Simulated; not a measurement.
Geometry optimisation: input, command and trajectory.

```yaml
crystal:
  lattice:
    - [3.7209296086, 2.1482797112, 5.4672845737]
    - [-3.7209296086, 2.1482797112, 5.4672845737]
    - [0.0, -4.2965594223, 5.4672845737]
  atoms:
    - { symbol: Na, position: [0.9662745009, 0.5337254991, 0.25] }
    - { symbol: Na, position: [0.25, 0.9662745009, 0.5337254991] }
    - { symbol: Na, position: [0.5337254991, 0.25, 0.9662745009] }
    - { symbol: Na, position: [0.0337254991, 0.4662745009, 0.75] }
    - { symbol: Na, position: [0.75, 0.0337254991, 0.4662745009] }
    - { symbol: Na, position: [0.4662745009, 0.75, 0.0337254991] }
    - { symbol: S, position: [0.1394495666, 0.1394495666, 0.1394495666] }
    - { symbol: S, position: [0.3605504334, 0.3605504334, 0.3605504334] }
    - { symbol: S, position: [0.8605504334, 0.8605504334, 0.8605504334] }
    - { symbol: S, position: [0.6394495666, 0.6394495666, 0.6394495666] }
    - { symbol: Au, position: [0.0, 0.0, 0.0] }
    - { symbol: Au, position: [0.5, 0.5, 0.5] }
basis:
  ecutwfc: 420
kpoints:
  mp_grid: { grid: [6, 6, 6] }
hamiltonian:
  xc: pbe
scf:
  occupations: { method: gaussian, width: 0.02 }
output:
  forces: true
  stress: true
  eigenvalues: true
relax:
  adjacent_minimum: "off"
  f_tol: 0.01
  max_steps: 30
  cell: { stress_tol: 0.1, fix: [volume] }
```

```bash
dft run input.yaml --threads 2 --pin off --max-ram 5120MiB --backend cpu --events-out ev --progress --plain --runs-dir out
```

The calculation used DFT PBE, scalar-relativistic, plane waves, PAW.

The volume is held at 0.91 times that of the relaxed cell.

Of 4 frames 3 are shown, positions in Å and forces in eV/Å; the SCF threshold varies from step to step. Steps run on the plane waves of an earlier cell, with a Pulay correction in the pressure. The basis is chosen afresh for the last frame, the zero of the energies, and at times for earlier ones too; energy and pressure step there, also at an unchanged geometry.

```xyz
12
Lattice="3.7209 2.1483 5.4673 -3.7209 2.1483 5.4673 0.0000 -4.2966 5.4673" Properties=species:S:1:pos:R:3:forces:R:3 pbc="T T T" step=1 free_energy_over_end_meV_per_atom=0.96 pressure_GPa=3.55
Na    1.6095    2.1483    9.5677    0.0070    0.0000    0.0000
Na   -2.6652    0.3197    9.5677   -0.0035    0.0061    0.0000
Na    1.0557   -2.4680    9.5677   -0.0035   -0.0061    0.0000
Na   -1.6095   -2.1483    6.8341   -0.0070    0.0000    0.0000
Na    2.6652   -0.3197    6.8341    0.0035   -0.0061    0.0000
Na   -1.0557    2.4680    6.8341    0.0035    0.0061    0.0000
S     0.0000    0.0000    2.2872    0.0000    0.0000    0.2673
S     0.0000    0.0000    5.9137    0.0000    0.0000   -0.2673
S     0.0000    0.0000   14.1146    0.0000    0.0000   -0.2673
S     0.0000    0.0000   10.4882    0.0000    0.0000    0.2673
Au    0.0000    0.0000    0.0000    0.0000    0.0000    0.0000
Au    0.0000    0.0000    8.2009    0.0000    0.0000    0.0000
12
Lattice="3.7115 2.1428 5.4952 -3.7115 2.1428 5.4952 0.0000 -4.2856 5.4952" Properties=species:S:1:pos:R:3:forces:R:3 pbc="T T T" step=2 free_energy_over_end_meV_per_atom=0.01 pressure_GPa=3.15
Na    1.6071    2.1428    9.6165   -0.0037    0.0000    0.0000
Na   -2.6593    0.3204    9.6165    0.0019   -0.0032    0.0000
Na    1.0522   -2.4632    9.6165    0.0019    0.0032    0.0000
Na   -1.6071   -2.1428    6.8689    0.0037    0.0000    0.0000
Na    2.6593   -0.3204    6.8689   -0.0019    0.0032    0.0000
Na   -1.0522    2.4632    6.8689   -0.0019   -0.0032    0.0000
S     0.0000    0.0000    2.3057    0.0000    0.0000    0.0172
S     0.0000    0.0000    5.9370    0.0000    0.0000   -0.0172
S     0.0000    0.0000   14.1798    0.0000    0.0000   -0.0172
S     0.0000    0.0000   10.5484    0.0000    0.0000    0.0172
Au    0.0000    0.0000    0.0000    0.0000    0.0000    0.0000
Au    0.0000    0.0000    8.2427    0.0000    0.0000    0.0000
12
Lattice="3.7099 2.1419 5.4998 -3.7099 2.1419 5.4998 0.0000 -4.2838 5.4998" Properties=species:S:1:pos:R:3:forces:R:3 pbc="T T T" step=4 free_energy_over_end_meV_per_atom=0.00 pressure_GPa=3.11
Na    1.6061    2.1419    9.6247   -0.0014    0.0000    0.0000
Na   -2.6580    0.3200    9.6247    0.0007   -0.0012    0.0000
Na    1.0519   -2.4619    9.6247    0.0007    0.0012    0.0000
Na   -1.6061   -2.1419    6.8748    0.0014    0.0000    0.0000
Na    2.6580   -0.3200    6.8748   -0.0007    0.0012    0.0000
Na   -1.0519    2.4619    6.8748   -0.0007   -0.0012    0.0000
S     0.0000    0.0000    2.3074    0.0000    0.0000   -0.0003
S     0.0000    0.0000    5.9423    0.0000    0.0000    0.0003
S     0.0000    0.0000   14.1921    0.0000    0.0000    0.0003
S     0.0000    0.0000   10.5572    0.0000    0.0000   -0.0003
Au    0.0000    0.0000    0.0000    0.0000    0.0000    0.0000
Au    0.0000    0.0000    8.2498    0.0000    0.0000    0.0000
```

It took 65 s on 2 threads of Arm Neoverse V2, with other jobs on the host, peak memory 0.8 GiB.

Spin–orbit coupling is left out, which can shift energies with elements as heavy as these.